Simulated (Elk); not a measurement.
ZrSi: levels along high-symmetry lines

```
CELL_PARAMETERS angstrom
1.88569 -4.97360 0.00000
1.88569 4.97360 0.00000
0.00000 0.00000 3.75684
ATOMIC_POSITIONS crystal
Zr 0.64515 0.35485 0.75000
Zr 0.35485 0.64515 0.25000
Si 0.92185 0.07815 0.75000
Si 0.07815 0.92185 0.25000
```

Atom numbers follow the list: Zr1, Zr2, Si3, Si4.

The cell is the one relaxed in the Materials Project (mp-11322), not relaxed further here; entries there can be hypothetical.

Computed with DFT, PBE, all-electron APW+lo, Dirac cores, scalar-relativistic bands in Elk 11.2.3 with local patches.

The runs use a Γ-centred 8×8×8 k mesh, Fermi–Dirac smearing of 0.0544 eV, R·Kmax = 8 on the mean sphere radius, lmax = 10, no spin polarisation; Elk's stock basis has no local orbital for empty d or f shells, so empty levels can lie too high; no run of a second program bears this one out, and levels, gaps and moments can depend on Elk's basis and start.

Points in fractions of the reciprocal vectors of this cell: Γ (0, 0, 0), Y (-0.5, 0.5, 0), C0 (-0.286, 0.714, 0), Σ0 (0.286, 0.286, 0), Z (0, 0, 0.5), A0 (0.286, 0.286, 0.5), E0 (-0.286, 0.714, 0.5), T (-0.5, 0.5, 0.5). The path joins them by straight lines in the order Γ–Y–C0–Σ0–Γ–Z–A0–E0–T; legs that retrace an earlier one aren't tabulated. Energies are in eV from the Fermi level.

(1) Metal or insulator at this level of theory?

(2) Tabulate bands 14 to 19, counted from the lowest band of the run, along the path.

Results:

(1) No gap opens: metallic or semimetallic.

(2) 
```csv
k (1/Å),point,band 14,band 15,band 16,band 17,band 18,band 19
0.00,Γ,-2.50,-0.78,0.45,0.50,1.14,1.51
0.16,,-2.44,-0.95,0.53,0.57,0.93,1.76
0.32,,-2.34,-1.20,0.68,0.75,0.76,1.38
0.47,,-2.24,-1.50,0.52,1.00,1.03,1.31
0.63,Y,-2.19,-1.80,0.46,1.12,1.17,1.45
0.77,,-1.81,-1.76,0.56,0.82,1.17,1.38
0.92,,-1.73,-1.45,0.23,0.80,0.83,1.19
1.06,,-1.97,-1.12,-0.33,0.47,0.91,1.05
1.20,,-2.57,-0.81,-0.77,0.43,0.90,1.08
1.34,C0,-2.48,-1.05,-0.46,0.21,0.80,1.44
1.51,,-2.51,-1.20,-0.42,0.35,0.84,1.89
1.68,,-2.58,-1.30,-0.46,0.53,0.99,2.22
1.85,,-2.51,-1.20,-0.42,0.35,0.84,1.89
2.02,Σ0,-2.48,-1.05,-0.46,0.21,0.80,1.44
2.18,,-2.25,-1.15,-0.04,-0.01,0.32,1.97
2.34,,-2.08,-1.02,-0.32,-0.12,0.52,2.00
2.50,,-2.02,-0.67,-0.59,-0.38,1.04,1.23
2.66,,-2.07,-0.44,-0.35,-0.12,0.24,1.69
2.81,,-2.28,-0.49,0.05,0.12,0.59,2.12
2.97,Γ,-2.50,-0.78,0.45,0.50,1.14,1.51
3.14,,-1.82,-0.94,-0.16,0.43,1.24,1.93
3.31,,-1.42,-1.36,-1.03,0.46,1.50,1.94
3.47,,-2.12,-1.76,-1.38,1.00,1.90,2.25
3.64,,-2.33,-2.30,-1.67,1.95,2.34,2.75
3.81,Z,-2.64,-2.01,-2.01,2.68,2.68,2.91
3.97,,-2.70,-2.00,-2.00,2.68,2.68,2.95
4.13,,-2.87,-1.92,-1.92,2.65,2.65,2.98
4.29,,-3.05,-1.71,-1.71,2.50,2.50,2.92
4.44,,-3.14,-1.44,-1.44,2.51,2.51,2.83
4.60,,-3.07,-1.31,-1.31,2.47,2.47,3.03
4.76,A0,-2.91,-1.30,-1.30,1.78,1.78,3.28
4.93,,-3.05,-1.32,-1.32,2.21,2.21,3.32
5.10,,-3.19,-1.34,-1.34,2.51,2.51,3.33
5.27,,-3.05,-1.32,-1.32,2.21,2.21,3.32
5.44,E0,-2.91,-1.30,-1.30,1.78,1.78,3.28
5.58,,-2.75,-1.24,-1.24,1.06,1.06,3.17
5.72,,-2.61,-0.99,-0.99,0.35,0.35,3.03
5.87,,-2.44,-0.53,-0.53,-0.31,-0.31,2.70
6.01,,-2.19,-0.91,-0.91,0.12,0.12,2.00
6.15,T,-1.99,-1.23,-1.23,0.61,0.61,1.45
```

Timing: the Elk run behind this (4 atoms in its input) took 1.9 min of wall time on one thread (processor not recorded).
